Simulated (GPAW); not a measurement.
# TiPt3 (Pm-3m) in GPAW: settings compared, part 2 of 3

GPAW 26.7.0. Earlier steps stand in the parts before.

**3. Relaxation of cell and atoms, PBEsol+D3**

Contents of run.py:

```python
from ase import Atoms
from ase.calculators.mixing import SumCalculator
from ase.filters import FrechetCellFilter
from ase.io import write
from ase.optimize import BFGS
from dftd3.ase import DFTD3
from gpaw import GPAW, PW, setup_paths

setup_paths.insert(0, '.')

atoms = Atoms(['Pt', 'Pt', 'Pt', 'Ti'],
              cell=[[3.897, 0.0, 0.0],
                    [0.0, 3.897, 0.0],
                    [0.0, 0.0, 3.897]],
              scaled_positions=[[0.5, 0.5, 0.0],
                                [0.5, 0.0, 0.5],
                                [0.0, 0.5, 0.5],
                                [0.0, 0.0, 0.0]],
              pbc=True)

calc = GPAW(mode=PW(600),
            xc='PBEsol',
            kpts={'size': (7, 7, 7), 'gamma': True},
            occupations={'name': 'fermi-dirac', 'width': 0.05},
            nbands=52,
            convergence={'density': 1e-05, 'forces': 0.0001},
            maxiter=150,
            txt='gpaw.txt')
atoms.calc = SumCalculator([calc, DFTD3(method='pbesol', damping='d3zero')])
opt = BFGS(FrechetCellFilter(atoms), trajectory='relax.traj', logfile='-')
done = opt.run(fmax=0.02, steps=60)
calc.write('gs.gpw')
write('result.traj', atoms)
print('Converged:', done)
print('Cell:', atoms.cell.cellpar().round(4))
print('Volume:', round(atoms.get_volume(), 4))
print(atoms.get_scaled_positions().round(5))
```

Potentials or basis: PAW data sets generated in the run's folder for this functional, pw.

Launch:

```bash
$ gpaw-setup -f PBEsol Pt Ti
$ OMP_NUM_THREADS=1 python run.py
```

gpaw.txt:

```text
__  _  _
 | _ |_)|_||  |
 |__||  | ||/\| - 26.7.0

Input parameters:
  mode=PW(ecut=600.0),
  convergence={'density': 1e-05, 'forces': 0.0001},
  kpts=MonkhorstPack(size=(7, 7, 7), gamma=True),
  maxiter=150,
  nbands=52,
  occupations=Occupations(name='fermi-dirac', width=0.05),
  xc=XC(name='PBEsol')

Diagonalizing LCAO Hamiltonian
Converting LCAO to pw mode
   .---------.
  /|         |
 * |         |
 |Pt         |
 | |         |
 | .--Pt-----.
 |/    Pt   /
 Ti--------*

Atoms  # Å, Bohr magnetons
|   | symbol |        x |        y |        z |    initial magnetic moments |
|---|--------|----------|----------|----------|-----------------------------|
| 0 |     Pt | 1.948500 | 1.948500 | 0.000000 | ( 0.0000,  0.0000,  0.0000) |
| 1 |     Pt | 1.948500 | 0.000000 | 1.948500 | ( 0.0000,  0.0000,  0.0000) |
| 2 |     Pt | 0.000000 | 1.948500 | 1.948500 | ( 0.0000,  0.0000,  0.0000) |
| 3 |     Ti | 0.000000 | 0.000000 | 0.000000 | ( 0.0000,  0.0000,  0.0000) |

Unit cell  # Å
| periodic |        x |        y |        z |  lengths |    angles |
|----------|----------|----------|----------|----------|-----------|
|      yes | 3.897000 | 0.000000 | 0.000000 | 3.897000 | 90.000000 |
|      yes | 0.000000 | 3.897000 | 0.000000 | 3.897000 | 90.000000 |
|      yes | 0.000000 | 0.000000 | 3.897000 | 3.897000 | 90.000000 |

Number of symmetries: 48
Symmetry operations  # r_c * U_cc + t_c -> r_c
|    | kind |            matrix            |
|----|------|------------------------------|
|  0 |  E   |  1, 0, 0,  0, 1, 0,  0, 0, 1 |
|  1 |  σ   |  1, 0, 0,  0, 1, 0,  0, 0,-1 |
|  2 |  σ   |  1, 0, 0,  0, 0, 1,  0, 1, 0 |
|  3 |  C4  |  1, 0, 0,  0, 0, 1,  0,-1, 0 |
|  4 |  C4  |  1, 0, 0,  0, 0,-1,  0, 1, 0 |
|  5 |  σ   |  1, 0, 0,  0, 0,-1,  0,-1, 0 |
|  6 |  σ   |  1, 0, 0,  0,-1, 0,  0, 0, 1 |
|  7 |  C2  |  1, 0, 0,  0,-1, 0,  0, 0,-1 |
|  8 |  σ   |  0, 1, 0,  1, 0, 0,  0, 0, 1 |
|  9 |  C2  |  0, 1, 0,  1, 0, 0,  0, 0,-1 |
| 10 |  C3  |  0, 1, 0,  0, 0, 1,  1, 0, 0 |
| 11 |  S6  |  0, 1, 0,  0, 0, 1, -1, 0, 0 |
| 12 |  S6  |  0, 1, 0,  0, 0,-1,  1, 0, 0 |
| 13 |  C3  |  0, 1, 0,  0, 0,-1, -1, 0, 0 |
| 14 |  C4  |  0, 1, 0, -1, 0, 0,  0, 0, 1 |
| 15 |  S4  |  0, 1, 0, -1, 0, 0,  0, 0,-1 |
| 16 |  C3  |  0, 0, 1,  1, 0, 0,  0, 1, 0 |
| 17 |  S6  |  0, 0, 1,  1, 0, 0,  0,-1, 0 |
| 18 |  σ   |  0, 0, 1,  0, 1, 0,  1, 0, 0 |
| 19 |  C4  |  0, 0, 1,  0, 1, 0, -1, 0, 0 |
| 20 |  C2  |  0, 0, 1,  0,-1, 0,  1, 0, 0 |
| 21 |  S4  |  0, 0, 1,  0,-1, 0, -1, 0, 0 |
[... 240 lines left out ...]
         Pt
            Pt
              Pt
       Ti

Atoms  # Å, Bohr magnetons
|   | symbol |         x |         y |         z |    initial magnetic moments |
|---|--------|-----------|-----------|-----------|-----------------------------|
| 0 |     Pt |  1.943757 |  1.943757 | -0.000000 | ( 0.0000,  0.0000,  0.0000) |
| 1 |     Pt |  1.943757 | -0.000000 |  1.943757 | ( 0.0000,  0.0000,  0.0000) |
| 2 |     Pt | -0.000000 |  1.943757 |  1.943757 | ( 0.0000,  0.0000,  0.0000) |
| 3 |     Ti |  0.000000 | -0.000000 |  0.000000 | ( 0.0000,  0.0000,  0.0000) |

Unit cell  # Å
| periodic |         x |         y |         z |  lengths |    angles |
|----------|-----------|-----------|-----------|----------|-----------|
|      yes |  3.887513 | -0.000000 | -0.000000 | 3.887513 | 90.000000 |
|      yes | -0.000000 |  3.887513 | -0.000000 | 3.887513 | 90.000000 |
|      yes | -0.000000 | -0.000000 |  3.887513 | 3.887513 | 90.000000 |

Number of symmetries: 48
Symmetry operations  # r_c * U_cc + t_c -> r_c
|    | kind |            matrix            |
|----|------|------------------------------|
|  0 |  E   |  1, 0, 0,  0, 1, 0,  0, 0, 1 |
|  1 |  σ   |  1, 0, 0,  0, 1, 0,  0, 0,-1 |
|  2 |  σ   |  1, 0, 0,  0, 0, 1,  0, 1, 0 |
|  3 |  C4  |  1, 0, 0,  0, 0, 1,  0,-1, 0 |
|  4 |  C4  |  1, 0, 0,  0, 0,-1,  0, 1, 0 |
|  5 |  σ   |  1, 0, 0,  0, 0,-1,  0,-1, 0 |
|  6 |  σ   |  1, 0, 0,  0,-1, 0,  0, 0, 1 |
|  7 |  C2  |  1, 0, 0,  0,-1, 0,  0, 0,-1 |
|  8 |  σ   |  0, 1, 0,  1, 0, 0,  0, 0, 1 |
|  9 |  C2  |  0, 1, 0,  1, 0, 0,  0, 0,-1 |
| 10 |  C3  |  0, 1, 0,  0, 0, 1,  1, 0, 0 |
| 11 |  S6  |  0, 1, 0,  0, 0, 1, -1, 0, 0 |
| 12 |  S6  |  0, 1, 0,  0, 0,-1,  1, 0, 0 |
| 13 |  C3  |  0, 1, 0,  0, 0,-1, -1, 0, 0 |
| 14 |  C4  |  0, 1, 0, -1, 0, 0,  0, 0, 1 |
| 15 |  S4  |  0, 1, 0, -1, 0, 0,  0, 0,-1 |
| 16 |  C3  |  0, 0, 1,  1, 0, 0,  0, 1, 0 |
| 17 |  S6  |  0, 0, 1,  1, 0, 0,  0,-1, 0 |
| 18 |  σ   |  0, 0, 1,  0, 1, 0,  1, 0, 0 |
| 19 |  C4  |  0, 0, 1,  0, 1, 0, -1, 0, 0 |
| 20 |  C2  |  0, 0, 1,  0,-1, 0,  1, 0, 0 |
| 21 |  S4  |  0, 0, 1,  0,-1, 0, -1, 0, 0 |
[... 238 lines left out ...]
         Pt
            Pt
              Pt
       Ti

Atoms  # Å, Bohr magnetons
|   | symbol |         x |         y |         z |    initial magnetic moments |
|---|--------|-----------|-----------|-----------|-----------------------------|
| 0 |     Pt |  1.929607 |  1.929607 | -0.000000 | ( 0.0000,  0.0000,  0.0000) |
| 1 |     Pt |  1.929607 | -0.000000 |  1.929607 | ( 0.0000,  0.0000,  0.0000) |
| 2 |     Pt | -0.000000 |  1.929607 |  1.929607 | ( 0.0000,  0.0000,  0.0000) |
| 3 |     Ti | -0.000000 | -0.000000 | -0.000000 | ( 0.0000,  0.0000,  0.0000) |

Unit cell  # Å
| periodic |        x |         y |         z |  lengths |    angles |
|----------|----------|-----------|-----------|----------|-----------|
|      yes | 3.859213 |  0.000000 |  0.000000 | 3.859213 | 90.000000 |
|      yes | 0.000000 |  3.859213 | -0.000000 | 3.859213 | 90.000000 |
|      yes | 0.000000 | -0.000000 |  3.859213 | 3.859213 | 90.000000 |

Number of symmetries: 48
Symmetry operations  # r_c * U_cc + t_c -> r_c
|    | kind |            matrix            |
|----|------|------------------------------|
|  0 |  E   |  1, 0, 0,  0, 1, 0,  0, 0, 1 |
|  1 |  σ   |  1, 0, 0,  0, 1, 0,  0, 0,-1 |
|  2 |  σ   |  1, 0, 0,  0, 0, 1,  0, 1, 0 |
|  3 |  C4  |  1, 0, 0,  0, 0, 1,  0,-1, 0 |
|  4 |  C4  |  1, 0, 0,  0, 0,-1,  0, 1, 0 |
|  5 |  σ   |  1, 0, 0,  0, 0,-1,  0,-1, 0 |
|  6 |  σ   |  1, 0, 0,  0,-1, 0,  0, 0, 1 |
|  7 |  C2  |  1, 0, 0,  0,-1, 0,  0, 0,-1 |
|  8 |  σ   |  0, 1, 0,  1, 0, 0,  0, 0, 1 |
|  9 |  C2  |  0, 1, 0,  1, 0, 0,  0, 0,-1 |
| 10 |  C3  |  0, 1, 0,  0, 0, 1,  1, 0, 0 |
| 11 |  S6  |  0, 1, 0,  0, 0, 1, -1, 0, 0 |
| 12 |  S6  |  0, 1, 0,  0, 0,-1,  1, 0, 0 |
| 13 |  C3  |  0, 1, 0,  0, 0,-1, -1, 0, 0 |
| 14 |  C4  |  0, 1, 0, -1, 0, 0,  0, 0, 1 |
| 15 |  S4  |  0, 1, 0, -1, 0, 0,  0, 0,-1 |
| 16 |  C3  |  0, 0, 1,  1, 0, 0,  0, 1, 0 |
| 17 |  S6  |  0, 0, 1,  1, 0, 0,  0,-1, 0 |
| 18 |  σ   |  0, 0, 1,  0, 1, 0,  1, 0, 0 |
| 19 |  C4  |  0, 0, 1,  0, 1, 0, -1, 0, 0 |
| 20 |  C2  |  0, 0, 1,  0,-1, 0,  1, 0, 0 |
| 21 |  S4  |  0, 0, 1,  0,-1, 0, -1, 0, 0 |
[... 239 lines left out ...]
         Pt
            Pt
              Pt
       Ti

Atoms  # Å, Bohr magnetons
|   | symbol |         x |         y |         z |    initial magnetic moments |
|---|--------|-----------|-----------|-----------|-----------------------------|
| 0 |     Pt |  1.930225 |  1.930225 | -0.000000 | ( 0.0000,  0.0000,  0.0000) |
| 1 |     Pt |  1.930225 | -0.000000 |  1.930225 | ( 0.0000,  0.0000,  0.0000) |
| 2 |     Pt | -0.000000 |  1.930225 |  1.930225 | ( 0.0000,  0.0000,  0.0000) |
| 3 |     Ti | -0.000000 | -0.000000 | -0.000000 | ( 0.0000,  0.0000,  0.0000) |

Unit cell  # Å
| periodic |        x |         y |         z |  lengths |    angles |
|----------|----------|-----------|-----------|----------|-----------|
|      yes | 3.860449 |  0.000000 |  0.000000 | 3.860449 | 90.000000 |
|      yes | 0.000000 |  3.860449 | -0.000000 | 3.860449 | 90.000000 |
|      yes | 0.000000 | -0.000000 |  3.860449 | 3.860449 | 90.000000 |

Number of symmetries: 48
Symmetry operations  # r_c * U_cc + t_c -> r_c
|    | kind |            matrix            |
|----|------|------------------------------|
|  0 |  E   |  1, 0, 0,  0, 1, 0,  0, 0, 1 |
|  1 |  σ   |  1, 0, 0,  0, 1, 0,  0, 0,-1 |
|  2 |  σ   |  1, 0, 0,  0, 0, 1,  0, 1, 0 |
|  3 |  C4  |  1, 0, 0,  0, 0, 1,  0,-1, 0 |
|  4 |  C4  |  1, 0, 0,  0, 0,-1,  0, 1, 0 |
|  5 |  σ   |  1, 0, 0,  0, 0,-1,  0,-1, 0 |
|  6 |  σ   |  1, 0, 0,  0,-1, 0,  0, 0, 1 |
|  7 |  C2  |  1, 0, 0,  0,-1, 0,  0, 0,-1 |
|  8 |  σ   |  0, 1, 0,  1, 0, 0,  0, 0, 1 |
|  9 |  C2  |  0, 1, 0,  1, 0, 0,  0, 0,-1 |
| 10 |  C3  |  0, 1, 0,  0, 0, 1,  1, 0, 0 |
| 11 |  S6  |  0, 1, 0,  0, 0, 1, -1, 0, 0 |
| 12 |  S6  |  0, 1, 0,  0, 0,-1,  1, 0, 0 |
| 13 |  C3  |  0, 1, 0,  0, 0,-1, -1, 0, 0 |
| 14 |  C4  |  0, 1, 0, -1, 0, 0,  0, 0, 1 |
| 15 |  S4  |  0, 1, 0, -1, 0, 0,  0, 0,-1 |
| 16 |  C3  |  0, 0, 1,  1, 0, 0,  0, 1, 0 |
| 17 |  S6  |  0, 0, 1,  1, 0, 0,  0,-1, 0 |
| 18 |  σ   |  0, 0, 1,  0, 1, 0,  1, 0, 0 |
| 19 |  C4  |  0, 0, 1,  0, 1, 0, -1, 0, 0 |
| 20 |  C2  |  0, 0, 1,  0,-1, 0,  1, 0, 0 |
| 21 |  S4  |  0, 0, 1,  0,-1, 0, -1, 0, 0 |
[... 216 lines left out ...]
No gap
No difference between direct/indirect transitions

Stress tensor  # eV/Ang^3
|         x |         y |         z |
|-----------|-----------|-----------|
| -0.052636 | -0.000000 | -0.000000 |
| -0.000000 | -0.052636 | -0.000000 |
| -0.000000 | -0.000000 | -0.052636 |

Forces  # eV/Ang
|       x |       y |        z |
|---------|---------|----------|
| 0.00000 | 0.00000 |  0.00000 |  # Pt   0
| 0.00000 | 0.00000 |  0.00000 |  # Pt   1
| 0.00000 | 0.00000 | -0.00000 |  # Pt   2
| 0.00000 | 0.00000 |  0.00000 |  # Ti   3

# Writing to gs.gpw (mode='')
```

It took 2.8 min on 1 thread of AMD EPYC 7R43 (Zen 3), shared host; peak memory 0.27 GiB.

What came out:

```
Free energy                            : -35.0299 eV
Relaxed volume                         : 14.38 Å³/atom
Relaxed cell                           : a = 3.860 Å, b = 3.860 Å, c = 3.860 Å, α = 90.00°, β = 90.00°, γ = 90.00°
Space group after relaxing (to 0.05 Å) : Pm-3m (No. 221)
Energy gained by relaxing              : 9.0 meV/atom
Ionic steps                            : 4
Pressure after relaxing                : 0.0 GPa
Band gap on the k mesh                 : none (metal or under the smearing width)
Dispersion energy per atom             : -0.634 eV
```

The path:
| step | energy change (eV) | largest force (eV/Å) | pressure (GPa) | volume (Å³) |
| --- | --- | --- | --- | --- |
| 1 | 0.0000 | 0.0000 | -7.39 | 59.18 |
| 2 | -0.0166 | 0.0000 | -5.58 | 58.75 |
| 3 | -0.0359 | 0.0000 | 0.26 | 57.48 |
| 4 | -0.0360 | 0.0000 | -0.01 | 57.53 |

Final structure:
```xyz
4
Lattice="3.8604 0.0000 0.0000 0.0000 3.8604 0.0000 0.0000 0.0000 3.8604" Properties=species:S:1:pos:R:3 pbc="T T T"
Pt    1.9302    1.9302    0.0000
Pt    1.9302    0.0000    1.9302
Pt    0.0000    1.9302    1.9302
Ti    0.0000    0.0000    0.0000
```

Caveat: the real-space grid changes only in steps as the cell moves; pairwise dispersion overbinds metals, which lowers pressure and volume. Spin-orbit coupling is left out, which matters for the levels of Pt.

**4. Relaxation of cell and atoms, PBEsol+D3(BJ)**

Edit run.py of step 3 so:

```diff
@@ -28,3 +28,3 @@
             txt='gpaw.txt')
-atoms.calc = SumCalculator([calc, DFTD3(method='pbesol', damping='d3zero')])
+atoms.calc = SumCalculator([calc, DFTD3(method='pbesol', damping='d3bj')])
 opt = BFGS(FrechetCellFilter(atoms), trajectory='relax.traj', logfile='-')
```

Launch:

```bash
$ gpaw-setup -f PBEsol Pt Ti
$ OMP_NUM_THREADS=1 python run.py
```

It took 2.7 min on 1 thread of AMD EPYC 7R43 (Zen 3), shared host; peak memory 0.24 GiB.

The run converged. Its results:

```yaml
Free_energy: -35.5570 eV
Relaxed_volume: 14.37 Å³/atom
Relaxed_cell: a = 3.860 Å, b = 3.860 Å, c = 3.860 Å, α = 90.00°, β = 90.00°, γ = 90.00°
Space_group_after_relaxing_to_0.05_Å: Pm-3m (No. 221)
Energy_gained_by_relaxing: 9.7 meV/atom
Ionic_steps: 4
Pressure_after_relaxing: 0.0 GPa
Band_gap_on_the_k_mesh: none (metal or under the smearing width)
Dispersion_energy_per_atom: -0.766 eV
```

Step by step:
```tsv
step	energy change (eV)	largest force (eV/Å)	pressure (GPa)	volume (Å³)
1	0.0000	0.0000	-7.75	59.18
2	-0.0183	0.0000	-5.80	58.73
3	-0.0387	0.0000	0.27	57.44
4	-0.0387	0.0000	-0.01	57.50
```

Final structure:
```
CELL_PARAMETERS angstrom
3.85972 0.00000 0.00000
0.00000 3.85972 0.00000
0.00000 0.00000 3.85972
ATOMIC_POSITIONS crystal
Pt 0.50000 0.50000 0.00000
Pt 0.50000 0.00000 0.50000
Pt 0.00000 0.50000 0.50000
Ti 0.00000 0.00000 0.00000
```

Levels at points of the mesh, in eV from the Fermi level:
```tsv
k point	band 28	band 29	band 30	band 31	band 32	band 33
(0.00, 0.00, 0.00)	0.02	0.02	1.45	1.45	1.55	1.55
```

Caveat: the real-space grid changes only in steps as the cell moves; pairwise dispersion overbinds metals, which lowers pressure and volume.

**5. Relaxation of cell and atoms, PBEsol+D3(BJ)+ATM**

Edit run.py of step 4 so:

```diff
@@ -28,3 +28,3 @@
             txt='gpaw.txt')
-atoms.calc = SumCalculator([calc, DFTD3(method='pbesol', damping='d3bj')])
+atoms.calc = SumCalculator([calc, DFTD3(damping='d3bj', params_tweaks=dict(method='pbesol', atm=True))])
 opt = BFGS(FrechetCellFilter(atoms), trajectory='relax.traj', logfile='-')
```

Launch:

```bash
$ gpaw-setup -f PBEsol Pt Ti
$ OMP_NUM_THREADS=1 python run.py
```

Wall time 2.4 min (1 thread of AMD EPYC 7R43 (Zen 3), shared host); peak memory 0.28 GiB.

It converged, with:

```
Free energy                            : -35.0984 eV
Relaxed volume                         : 14.50 Å³/atom
Relaxed cell                           : a = 3.871 Å, b = 3.871 Å, c = 3.871 Å, α = 90.00°, β = 90.00°, γ = 90.00°
Space group after relaxing (to 0.05 Å) : Pm-3m (No. 221)
Energy gained by relaxing              : 4.3 meV/atom
Ionic steps                            : 3
Pressure after relaxing                : 0.1 GPa
Band gap on the k mesh                 : none (metal or under the smearing width)
Dispersion energy per atom             : -0.646 eV
```

Step by step:
| step | energy change (eV) | largest force (eV/Å) | pressure (GPa) | volume (Å³) |
| --- | --- | --- | --- | --- |
| 1 | 0.0000 | 0.0000 | -5.30 | 59.18 |
| 2 | -0.0085 | 0.0000 | -3.94 | 58.87 |
| 3 | -0.0171 | 0.0000 | 0.12 | 58.00 |

Final structure:
```yaml
crystal:
  lattice:
    - [3.87098, 0.00000, 0.00000]
    - [0.00000, 3.87098, 0.00000]
    - [0.00000, 0.00000, 3.87098]
  atoms:
    - { symbol: Pt, position: [0.50000, 0.50000, 0.00000] }
    - { symbol: Pt, position: [0.50000, 0.00000, 0.50000] }
    - { symbol: Pt, position: [0.00000, 0.50000, 0.50000] }
    - { symbol: Ti, position: [0.00000, 0.00000, 0.00000] }
```

Levels at points of the mesh, in eV from the Fermi level:
```tsv
k point	band 28	band 29	band 30	band 31	band 32	band 33
(0.00, 0.00, 0.00)	0.01	0.01	1.43	1.43	1.55	1.55
```

Caveat: the real-space grid changes only in steps as the cell moves; pairwise dispersion overbinds metals, which lowers pressure and volume.

[end of part 2 of 3]
